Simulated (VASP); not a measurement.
The system is SrGaSnH.

```
Sn Sr Ga H
1.0
     4.48290    0.00000    0.00000
    -2.24145    3.88231    0.00000
     0.00000    0.00000    5.19120
Sn Sr Ga H
1 1 1 1
Cartesian
  0.0000 2.5882 2.3469
  0.0000 0.0000 0.0000
  2.2415 1.2941 3.1178
  2.2415 1.2941 4.8621
```

- Program: VASP 6.6.1
- Task: single point
- Functional: PBE
- Potentials or basis: VASP PAW PBE potentials, release 64 (Sn_d, Sr_sv, Ga_d, H)
- Cutoff: 520 eV
- k mesh: 7 × 7 × 5
- Occupations: fermi-dirac, width 0.05 eV
- Spin: no spin polarisation

On this cell: pressure 0.0 GPa; largest force 0.016 eV/Å; band gap on the k mesh 0.51 eV, indirect (least direct gap 0.67 eV).

The same run follows on a disturbed copy (atoms moved at random, drawn with an rms of 0.05 Å):

```
CELL_PARAMETERS angstrom
4.48290 0.00000 0.00000
-2.24145 3.88231 0.00000
0.00000 0.00000 5.19120
ATOMIC_POSITIONS crystal
Sn 0.33038 0.68411 0.45537
Sr 0.00016 0.99438 0.00449
Ga 0.65235 0.33091 0.59838
H 0.65986 0.34031 0.93270
```

What changes?

The energy moves by +7.9 meV/atom; pressure 0.3 GPa; largest force 0.617 eV/Å; band gap on the k mesh 0.32 eV, indirect (least direct gap 0.51 eV).

Forces on the atoms (eV/Å):
```
Sn   0.032 -0.612 -0.076
Sr  -0.154  0.102 -0.054
Ga   0.099  0.529  0.053
H    0.022 -0.020  0.077
```

Stress tensor (GPa, compression positive):
```
-0.27  0.01 -0.01
 0.01  0.91  0.51
-0.01  0.51  0.14
```

Caveats: spin-orbit coupling is left out, which moves the levels of the heavy elements; an odd mesh through Γ misses points on the zone boundary, where band edges often lie.

Of two timed runs behind this (PBE single point; inputs of 4 atoms), the shorter needed 88 s of wall time and the longer 4.6 min, on one MPI rank of Intel Xeon Platinum 8488C (Sapphire Rapids). Launch command: `mpirun -np 1 vasp_std > vasp.out`. The hosts were shared, so the times are rough.
